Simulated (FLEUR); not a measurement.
## HfS2 under changes of volume

One of the cells (23.157 Å³/atom); the others are scaled copies at fixed shape and fractional positions:

```
CELL_PARAMETERS angstrom
3.63966 0.00000 0.00000
-1.81983 3.15204 0.00000
0.00000 0.00000 6.05556
ATOMIC_POSITIONS crystal
Hf 0.00000 0.00000 0.00000
S 0.33333 0.66667 0.23605
S 0.66667 0.33333 0.76395
```

The cell is a database's computed one.

```yaml
Program: FLEUR MaX-R8.1 (later development tree)
Functional: Wu-Cohen GGA
Potentials_or_basis: all-electron
Basis: FLAPW
Kmax: 4.61 1/bohr
k_mesh: 8 × 8 × 5
Occupations: fermi-dirac, width 0.05 eV
Spin: no spin polarisation
```

```tsv
volume (Å³/atom)	energy over the lowest point (meV/atom)	gap on the mesh (eV)
21.768	?	?
22.231	4.55	1.07
23.157	0.00	1.12
24.084	16.75	1.16
24.547	31.85	1.18
```

Question: What does the run at 21.768 Å³/atom give?

Answer: Energy over the lowest point 16.29 meV/atom; gap on the mesh 1.04 eV.

Worked out: A Birch-Murnaghan fit of order 2 (a polynomial in V^(-2/3)) to the other rows has its minimum at 22.87 Å³/atom with B0 = V·E''(V) = 96 GPa at fixed shape and positions, which overstates the stiffness. It gives 16.25 meV/atom at 21.768 Å³/atom, against the run's 16.29. A straight line through the other rows of the gap, of slope 1.1 eV per unit of ln V, extrapolates to 1.05 eV, against the run's 1.04.

Energies are extrapolated to zero smearing.

Caveats: the plane-wave cutoff is short for the semicore states, which can make moduli rough; spin-orbit coupling is left out, which moves the levels of the heavy elements; an odd mesh through Γ misses points on the zone boundary, where band edges often lie.

Run times: 5 timed runs behind this (inputs of 3 atoms) needed 69 to 86 s of wall time each (median 77 s), on one thread of AMD EPYC 9R45 (Zen 5). Launch command: `inpgen -f crystal.txt -profile fastHighL; fleur_MPI`. The hosts were shared, so the times are rough.
